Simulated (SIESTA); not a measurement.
NaGdSe2:

```
Gd Se Na
1.0
     2.08535    1.20398    6.91235
    -2.08535    1.20398    6.91235
     0.00000   -2.40796    6.91235
Gd Se Na
1 2 1
Direct
  0.00000 0.00000 0.00000
  0.25547 0.25547 0.25547
  0.74453 0.74453 0.74453
  0.50000 0.50000 0.50000
```

The cell comes from a database or a generator and needn't be the stable form of this composition.

Base run:

```yaml
Program: SIESTA 5.4.2
Functional: PBEsol
Potentials_or_basis: PseudoDojo 0.4 standard with PseudoDojo 3+ lanthanides (4f in the core) (PBE and PBEsol files)
Basis: DZP (energy shift 0.003 Ry; two zetas on semicore shells)
Grid_cutoff: 800 Ry
Energy_shift: 0.003 Ry
k_mesh: 8 × 8 × 8
Occupations: fermi-dirac, width 0.05 eV
Spin: collinear spin, ferromagnetic start
Starting_moments: "[7.0, 0.0, 0.0, 0.0] μB"
```

Its results: band gap on the k mesh 1.78 eV, indirect (least direct gap 2.64 eV); pressure -1.1 GPa; net moment 0.00 μB per cell; largest force 0.075 eV/Å.

Q: The run is repeated on the same cell with these changes: functional from PBEsol to LDA; potentials or basis from PseudoDojo 0.4 standard with PseudoDojo 3+ lanthanides (4f in the core) (PBE and PBEsol files) to PseudoDojo 0.4 standard with PseudoDojo 3+ lanthanides (4f in the core) (PBE and LDA files). What comes out?

A: Band gap on the k mesh 1.73 eV, indirect (least direct gap 2.59 eV); pressure -2.8 GPa; net moment 0.00 μB per cell; largest force 0.154 eV/Å.

Caveats: the potentials were made for another functional, which shifts forces and pressure; spin-orbit coupling is left out, which moves the levels of the heavy elements; the 4f electrons are frozen in the core as for a trivalent ion, so they carry no moment and show no levels; the basis of atomic orbitals isn't converged, which shifts pressures, moduli and gaps.

Wall times with 4 atoms in the input: LDA band structure, 9.6 min; PBEsol band structure, 10 min. They ran on one thread of Arm Neoverse V1. Launch command: `siesta NaGdSe2.fdf > NaGdSe2.out 2>&1`. Each time covers all that its run computed. The hosts were shared with other jobs, which can slow a run.
